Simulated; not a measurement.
# NaNiO2 (C2/m): equation of state

The task here is to estimate one member of a computed series from the others.

Method: DFT PBE+U (U_eff = 6.2 eV on Ni 3d), scalar-relativistic, plane waves, PAW.

## Starting point

The structure is monoclinic, space group C2/m (No. 12). The conventional cell has a = 5.447 Å, b = 2.915 Å, c = 5.671 Å, α = 90.00°, β = 111.14°, γ = 90.00°. Around Na (site symmetry 2/m) lie 6 O at 2.36 to 2.39 Å. Ni (site symmetry 2/m) is surrounded by 6 O at 1.95 to 2.23 Å. O (site symmetry m) is surrounded by 3 Ni at 1.95 to 2.23 Å and 3 Na at 2.36 to 2.39 Å.

Cell or atoms stand a little off a more symmetric structure (R-3m at a tolerance of 0.3 Å), so results at this geometry aren't those of that ideal crystal.

Structure file:

```cif
data_structure
_symmetry_space_group_name_H-M 'P 1'
_symmetry_Int_Tables_number 1
_cell_length_a 3.0890
_cell_length_b 3.0890
_cell_length_c 10.6659
_cell_angle_alpha 96.437
_cell_angle_beta 96.437
_cell_angle_gamma 56.297
_cell_volume 83.98
loop_
_atom_site_label
_atom_site_type_symbol
_atom_site_fract_x
_atom_site_fract_y
_atom_site_fract_z
_atom_site_occupancy
Na1 Na 0.75000 0.75000 0.25000 1
Ni1 Ni 0.00000 0.00000 0.00000 1
O1 O 0.11441 0.11441 0.40080 1
O2 O 0.38559 0.38559 0.09920 1
Na2 Na 0.25000 0.25000 0.75000 1
Ni2 Ni 0.50000 0.50000 0.50000 1
O3 O 0.61441 0.61441 0.90080 1
O4 O 0.88559 0.88559 0.59920 1
```

An earlier run at PBE+U (U_eff = 6.2 eV on Ni 3d) left this cell at 10.498 Å³/atom and 0.01 GPa (12×12×4 mesh). The large moments point both ways and cancel.

Volume factors to run: 0.980, 1.020, 0.960, 1.040.

Set-up of the first run:

File input.yaml:

```yaml
crystal:
  lattice:
    - [-2.7053778807, 1.447486201, 0.0114190078]
    - [-2.7053778807, -1.447486201, 0.0114190078]
    - [1.3914374884, 0.0, 10.502587686]
  atoms:
    - { symbol: Na, position: [-0.2500001695, -0.2500001695, 0.2499998618] }
    - { symbol: Ni, position: [0.0, 0.0, 0.0], spin: 1.36 }
    - { symbol: O, position: [0.1144056514, 0.1144056514, 0.4008030335] }
    - { symbol: O, position: [-0.614405921, -0.614405921, 0.0991966758] }
    - { symbol: Na, position: [0.2500001695, 0.2500001695, 0.7500001382] }
    - { symbol: Ni, position: [0.5, 0.5, 0.5], spin: -1.36 }
    - { symbol: O, position: [0.614405921, 0.614405921, 0.9008033242] }
    - { symbol: O, position: [-0.1144056514, -0.1144056514, 0.5991969665] }
basis:
  ecutwfc: 420
  ecutrho_ratio: 4
kpoints:
  mp_grid: { grid: [12, 12, 4] }
hamiltonian:
  xc: pbe
  hubbard:
    sites:
      - { species: Ni, l: d, u_eff: 6.2, starting_ns: start.occupation_matrices }
    ns_hold: { iters: 6 }
scf:
  occupations: { method: gaussian, width: 0.05 }
  lower_state_search: "off"
output:
  forces: true
  stress: true
  eigenvalues: true
  populations: true
magnetization:
  spin_polarized: true
relax:
  f_tol: 0.01
  max_steps: 40
  cell: { stress_tol: 0.1, fix: [volume] }
```

The open shells start from the occupation matrices of the run at the neighbouring geometry (file start.occupation_matrices).

On the command line:

```sh
dft run input.yaml --threads 8 --pin off --max-ram 22528MiB --backend cpu --events-out ev --progress --plain --runs-dir out
```

Among the steps run: Scaling the volume by 0.980; Scaling the volume by 1.020; At 0.960 of the relaxed volume; Scaling the volume by 1.040.

One table of the session follows, with a row left open; its other results are not shown here.

It belongs to the step «Energy and pressure against volume». 

```
volume (Å³/atom)  energy (meV/atom)  pressure (GPa)  gap (eV)  moment of atom 2 (μB)
          10.078               5.29            4.22      0.25                   1.18
          10.288               1.26            1.98      0.22                   1.21
          10.498               0.00            0.01      0.21                   1.23
          10.708                  ?               ?         ?                      ?
          10.918               4.47           -3.29      0.19                   1.28
```

Estimate the missing values for volume (Å³/atom) = 10.708.

Worked estimate for «energy (meV/atom)». A straight line through the neighbours (10.498, 0.00) and (10.918, 4.47) gives 0.00 + (4.47 − 0.00) × (10.708 − 10.498) / (10.918 − 10.498) = 2.24; a parabola fitted to 3 rows on both sides gives 1.07.

As computed: energy (meV/atom): 1.15; pressure (GPa): -1.75; gap (eV): 0.19; moment of atom 2 (μB): 1.26. In «energy (meV/atom)» the line misses by +1.09 and the parabola by -0.08.

Limits of these values: Warnings in the runs' records: symmetry narrowed by occupation matrices.

Time and hardware: 5 of the runs behind this (inputs of 8 atoms) took 1.8 to 3.2 min of wall time each (median 3 min), on 8 threads of Arm Neoverse N1. The hosts were shared with other jobs. The program was a development build.
